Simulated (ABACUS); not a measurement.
BeSe, 2 atoms in the cell. Symmetry: F-43m, No. 216, cubic system. The conventional cell has a = 5.070 Å, b = 5.070 Å, c = 5.070 Å, α = 90.00°, β = 90.00°, γ = 90.00°. Se (site symmetry -43m) is surrounded by 4 Be at 2.20 Å. Be (site symmetry -43m) has 4 Se at 2.20 Å as nearest neighbours. 

```yaml
Program: ABACUS 3.10.1
Task: single point
Functional: PBEsol
Potentials_or_basis: PseudoDojo NC SR 0.4.1 PBEsol standard
Cutoff: 1211 eV
Density_cutoff: 4844 eV
Basis: plane waves
k_mesh: 9 × 9 × 9
Occupations: fermi-dirac, width 0.05 eV
Spin: no spin polarisation
Radial_cutoff_of_the_potentials_pseudo_rcut: 7 bohr
SCF_threshold_on_the_density: 1e-08
Max_SCF_steps: 100
Eigensolver: dav
Mixing: broyden
Mixing_share: 0.7
Symmetry_key: 1
Bands: 14
```

Potentials or basis: PseudoDojo NC SR 0.4.1 PBEsol standard, plane waves.

The run is started by

```console
$ OMP_NUM_THREADS=1 mpirun -np 4 abacus > log
```

Hardware: 4 MPI ranks on AMD EPYC 7R43 64-Core Processor (Zen 3) (shared host).

Question: How long does it take, and how much memory?

Answer: Run time: 16 s on 4 MPI ranks on AMD EPYC 7R43 64-Core Processor (Zen 3) (shared host), peak memory 0.24 GiB a rank. Counts: scf iterations 6, k points 35, bands 14, ranks 4.
